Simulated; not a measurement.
## BePd: computed properties

Method: DFT PBE, scalar-relativistic, plane waves, PAW.

Cutoff 420 eV; k points 14×14×14 on the computed 2-atom cell (Γ-centred); Gaussian smearing, width 0.10 eV; no spin polarisation.

The structure is relaxed at this level of theory with its symmetry kept. Whether it is the stable form of this composition wasn't checked.

```yaml
crystal:
  lattice:
    - [2.82876, 0.00000, 0.00000]
    - [0.00000, 2.82876, 0.00000]
    - [0.00000, 0.00000, 2.82876]
  atoms:
    - { symbol: Be, position: [0.00000, 0.00000, 0.00000] }
    - { symbol: Pd, position: [0.50000, 0.50000, 0.50000] }
```

```json
{
  "Space group": "Pm-3m (No. 221)",
  "Volume per atom": "11.32 Å³",
  "Formation energy from the elements' standard states (uncorrected)": "-0.577 eV/atom",
  "Kohn–Sham band gap": "none (metal)",
  "Density of states at the Fermi level": "1.45 states/eV per cell",
  "Bulk modulus": "173 GPa",
  "Its pressure derivative": "4.6",
  "Bader charges (e)": "Be (1 in the cell) 1.42, Pd (1 in the cell) -1.42"
}
```

Cost: 11 of the runs behind this took 1.9 to 17 s of wall time each (median 2.1 s), on one thread of Arm Neoverse V1 (where recorded). Among them: PBE single point (8 runs), 1.9 to 17 s each; PBE cell relaxation, 9.3 s. Each time covers all that its run computed. Some hosts were shared with other jobs. The program was a development build.
